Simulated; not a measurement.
A run of the program is set up as follows.

Contents of input.yaml:

```yaml
crystal:
  lattice:
    - [4.15045226, 0.0, 0.0]
    - [0.0, 4.15045226, 0.0]
    - [0.0, 0.0, 5.96197231]
  atoms:
    - { symbol: Cd, position: [0.0, 0.0, 0.0] }
    - { symbol: Se, position: [0.5, 0.0, 0.27392259] }
    - { symbol: Se, position: [0.0, 0.5, 0.72607741] }
    - { symbol: Zn, position: [0.5, 0.5, 0.5] }
kpoints:
  mp_grid: { grid: [7, 7, 5] }
  band_path:
    path:
      - [0.0, 0.0, 0.0]
      - [0.0, 0.5, 0.0]
      - [0.5, 0.5, 0.0]
      - [0.0, 0.0, 0.0]
      - [0.0, 0.0, 0.5]
      - [0.0, 0.5, 0.5]
      - [0.5, 0.5, 0.5]
      - [0.0, 0.0, 0.5]
    npoints: 6
scf:
  occupations: { method: fermi_dirac, width: 0.05 }
hamiltonian:
  xc: pbesol
  pseudopotentials: { kind: all_electron, lapw: { basis_error: 0.002 } }
output:
  forces: true
  stress: true
  eigenvalues: true
```

Potentials or basis: all-electron LAPW, scalar-relativistic.

Run with:

```bash
$ dft run input.yaml --threads 2 --pin off --max-ram 6144MiB --backend cpu --events-out ev --progress --plain --runs-dir out
```

**Question.** Estimate the pressure.

**Answer.** -1.2 GPa.

**Question.** Estimate the band gap on the k mesh.

**Answer.** 0.66 eV, direct.

**Question.** Estimate the largest force.

**Answer.** 0.050 eV/Å.

**Question.** Predict the band gap along the path.

**Answer.** 0.66 eV, direct.

Levels at the corners of the path, in eV from the valence-band top:
| point | band 41 | band 42 | band 43 | band 44 | band 45 | band 46 | band 47 | band 48 |
| --- | --- | --- | --- | --- | --- | --- | --- | --- |
| Γ | -2.04 | -0.17 | 0.00 | 0.00 | 0.66 | 3.05 | 3.50 | 5.81 |
| X | -2.53 | -2.14 | -1.08 | -0.63 | 3.51 | 4.05 | 5.58 | 5.65 |
| M | -2.15 | -2.02 | -2.02 | -1.90 | 2.91 | 2.91 | 3.18 | 3.79 |
| Γ | -2.04 | -0.17 | 0.00 | 0.00 | 0.66 | 3.05 | 3.50 | 5.81 |
| Z | -1.43 | -1.43 | -0.86 | -0.86 | 3.20 | 3.54 | 4.03 | 4.03 |
| R | -1.07 | -0.88 | -0.82 | -0.58 | 2.19 | 2.34 | 5.88 | 6.34 |
| A | -2.61 | -2.43 | -2.43 | -2.42 | 4.92 | 5.17 | 5.17 | 5.31 |
| Z | -1.43 | -1.43 | -0.86 | -0.86 | 3.20 | 3.54 | 4.03 | 4.03 |

The PBEsol band structure behind this (4 atoms in its input) took 49 s of wall time on 2 threads of Intel Xeon at 2.7 GHz, with a peak memory of 0.54 GiB. The host was shared with other jobs. The program was a development build.
